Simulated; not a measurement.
A plane-wave DFT run (scalar-relativistic PAW potentials unless the input names others): input and command.

```yaml
crystal:
  lattice:
    - [4.6146036413, 0.0, 0.0]
    - [-2.3073018206, 3.9963639817, 0.0]
    - [0.0, 0.0, 14.7119328018]
  atoms:
    - { symbol: K, position: [0.0, 0.0, 0.0] }
    - { symbol: K, position: [0.3333333333, 0.6666666667, 0.75] }
    - { symbol: K, position: [0.0, 0.0, 0.5] }
    - { symbol: K, position: [0.6666666667, 0.3333333333, 0.25] }
basis:
  ecutwfc: 420
kpoints:
  mp_grid: { grid: [12, 12, 4] }
hamiltonian:
  xc: pbe
  dispersion: d3bj
scf:
  occupations: { method: gaussian, width: 0.1 }
  mixing: { algorithm: broyden, beta: 1.5, ndim: 1, preconditioner: none }
  max_iter: 80
output:
  forces: true
  eigenvalues: true
  stress: true
```

```bash
dft run input.yaml --threads 1 --pin off --max-ram 2560MiB --backend cpu --events-out ev --progress --plain --runs-dir out
```

Question: What will the program do with this input?

Answer: The program refuses it, because of mixing far too strong (scf.mixing: not typed → {"algorithm": "broyden", "beta": 1.5, "ndim": 1, "preconditioner": "none"}). Without that key it is accepted.

Abridged log:
```
Error: invalid value for `scf.mixing.beta`: must be finite and in (0, 1]; got 1.5
```